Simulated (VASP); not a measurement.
Write the native input for VASP 6.6.1 that does the following.

```
Task                   : single point
Functional             : PBE
Potentials or basis    : VASP PAW PBE potentials, release 64 (Sn_d, Sb)
Cutoff                 : 520 eV
k mesh                 : 6 × 6 × 6
Occupations            : gaussian, width 0.1 eV
Spin                   : no spin polarisation
Dipole correction      : no
Further INCAR settings : ALGO = Normal; EDIFF = 1e-06; NBANDS = 16
```

The structure of SnSb lies in POSCAR:

```
SnSb
1.0
    0.0000000000      3.0650000000      3.0650000000
    3.0650000000      0.0000000000      3.0650000000
    3.0650000000      3.0650000000      0.0000000000
Sn Sb
1 1
Direct
    0.0000000000      0.0000000000      0.0000000000
    0.5000000000      0.5000000000      0.5000000000
```

Measurements of this composition are mostly on another form, of space group No. 166.

One way to write it, as run:

INCAR

```
ALGO     = Normal         # electronic algorithm
EDIFF    = 1E-6           # SCF threshold, eV
ENCUT    = 520            # plane-wave cutoff, eV
GGA      = PE             # functional
ISIF     = 2              # what is computed and relaxed
ISMEAR   = 0              # smearing method
LASPH    = True           # aspherical terms in the spheres
LCHARG   = False          # write CHGCAR
LREAL    = False          # projectors in reciprocal space
LWAVE    = False          # write WAVECAR
NBANDS   = 16             # bands
NELM     = 100            # most SCF steps
PREC     = Accurate       # precision mode
SIGMA    = 0.1            # smearing width, eV
```

KPOINTS

```
k-points
0
Gamma
  6 6 6
```

Potentials or basis: VASP PAW PBE potentials, release 64 (Sn_d, Sb).

Command:

```bash
$ cat potpaw_PBE.64/Sn_d/POTCAR potpaw_PBE.64/Sb/POTCAR > POTCAR
$ mpirun -np 1 vasp_std > vasp.out
```

Results of the run:

* Pressure: 1.5 GPa
* Band gap on the k mesh: none (metal or under the smearing width)

Wall time 8.5 s on 1 thread of AMD EPYC 9R45 96-Core Processor (Zen 5), with other jobs on the host, peak memory 0.15 GiB.
